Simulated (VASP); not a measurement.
Input of a VASP 6.6.1 run:

INCAR

```
SYSTEM = TiS
PREC     = Accurate       ! precision mode
ENCUT    = 600            ! plane-wave cutoff, eV
EDIFF    = 1E-7           ! SCF threshold, eV
ISMEAR   = 0              ! smearing method
SIGMA    = 0.1            ! smearing width, eV
LREAL    = .False.        ! projectors in reciprocal space
LASPH    = .True.         ! aspherical terms in the spheres
NELM     = 60             ! most SCF steps
ALGO     = Fast           ! electronic algorithm
ISIF     = 3              ! what is computed and relaxed
LWAVE    = .False.        ! write WAVECAR
LCHARG   = .False.        ! write CHGCAR
GGA      = PE             ! functional
IVDW     = 12             ! dispersion correction
IBRION   = 2              ! ionic algorithm
NSW      = 70             ! ionic steps
EDIFFG   = -0.005         ! ionic threshold
```

KPOINTS

```
Automatic mesh
0
Gamma
  15 15 14
  0 0 0
```

File POSCAR:

```
TiS
1.0
    3.2676892903      0.0000000000      0.0000000000
   -1.6338446452      2.8299019371      0.0000000000
    0.0000000000      0.0000000000      3.2196235268
Ti S
1 1
Direct
    0.6666666667      0.3333333333      0.0000000000
    0.0000000000      0.0000000000      0.5000000000
```

Potentials or basis: VASP PAW PBE potentials, release 64 (Ti_sv, S).

The run is started by

```bash
$ cat potpaw_PBE.64/Ti_sv/POTCAR potpaw_PBE.64/S/POTCAR > POTCAR
$ mpirun -np 1 vasp_std > vasp.out
```

(1) What does it give for the band gap on the k mesh?

(2) Predict the dispersion energy per atom.

Answers

(1) none (metal or under the smearing width).

(2) -0.572 eV.

Timing: the PBE+D3(BJ) cell relaxation behind this (2 atoms in its input) took 8.4 min on one MPI rank of Intel Xeon 6975P-C (Granite Rapids). The host was shared with other jobs, which can slow a run.
